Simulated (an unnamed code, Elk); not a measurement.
YN: Kohn–Sham core eigenvalues

```
Y N
1.0
     0.00000    2.43850    2.43850
     2.43850    0.00000    2.43850
     2.43850    2.43850    0.00000
Y N
1 1
Direct
  0.00000 0.00000 0.00000
  0.50000 0.50000 0.50000
```

Atoms are numbered in the order listed.

The cell is COD entry 9008768, as deposited and not checked against the literature; nothing was relaxed.

Theory: Elk 11.2.3 with local patches, DFT, PBE, all-electron APW+lo, Dirac cores, scalar-relativistic bands.

Numerical set-up: a Γ-centred 10×10×10 k mesh, Fermi–Dirac smearing of 0.0272 eV, R·Kmax = 8 on the mean sphere radius, lmax = 10, no spin polarisation; the unnamed code's LAPW agrees with Elk's plain run of this crystal within 0.15 eV in the gap (where the two part, Elk's levels and gaps are left out).

Levels are Kohn–Sham eigenvalues in eV below the valence-band top. Cores are solved by the Dirac equation on point nuclei, without Breit or QED terms; the bands are scalar-relativistic. These are initial-state values: measured binding energies are usually larger (except deep s levels of the heaviest atoms), while splittings and shifts carry over better.

Y1 (sphere radius 2.50 bohr, 36.74 e inside): 1s 16852.8, 2s 2302.5, 2p1/2 2101.1, 2p3/2 2024.4, 3s 361.20, 3p1/2 287.12, 3p3/2 275.12, 3d3/2 144.82, 3d5/2 142.67
N2 (sphere radius 1.73 bohr, 6.29 e inside): 1s 374.76

Shifts from these values (positive: deeper below the valence-band top) under changes of the run:

| change | Y1 1s (eV) | Y1 3d5/2 (eV) | N2 1s (eV) |
| --- | --- | --- | --- |
| volume scaled by 1.03 | +0.20 | +0.19 | +0.08 |
| volume scaled by 0.97 | -0.21 | -0.20 | -0.08 |
| functional AM05 | -23.49 | +0.01 | ? |
| volume scaled by 1.06 | +0.39 | +0.37 | +0.15 |
| functional revPBE | +0.94 | +0.01 | +0.33 |
| volume scaled by 0.94 | -0.43 | -0.41 | ? |
| volume scaled by 0.98 | -0.14 | -0.13 | -0.05 |
| volume scaled by 1.01 | +0.07 | +0.06 | +0.03 |
| volume scaled by 1.04 | +0.27 | +0.25 | +0.10 |
| volume scaled by 0.96 | -0.28 | -0.27 | -0.11 |
| volume scaled by 0.99 | -0.07 | -0.07 | -0.03 |
| volume scaled by 1.02 | +0.14 | +0.13 | +0.05 |

Q: What belongs in the row "volume scaled by 0.94", column "N2 1s (eV)"?

A: -0.16.

Q: Fill in "N2 1s (eV)" for the row "functional AM05".

A: -2.66.

Wall time of the runs with 2 atoms in the input: unnamed code, 7.8 s. They ran on one thread of Arm Neoverse V2 (where recorded). Some hosts were shared, and the unnamed code was a development build.
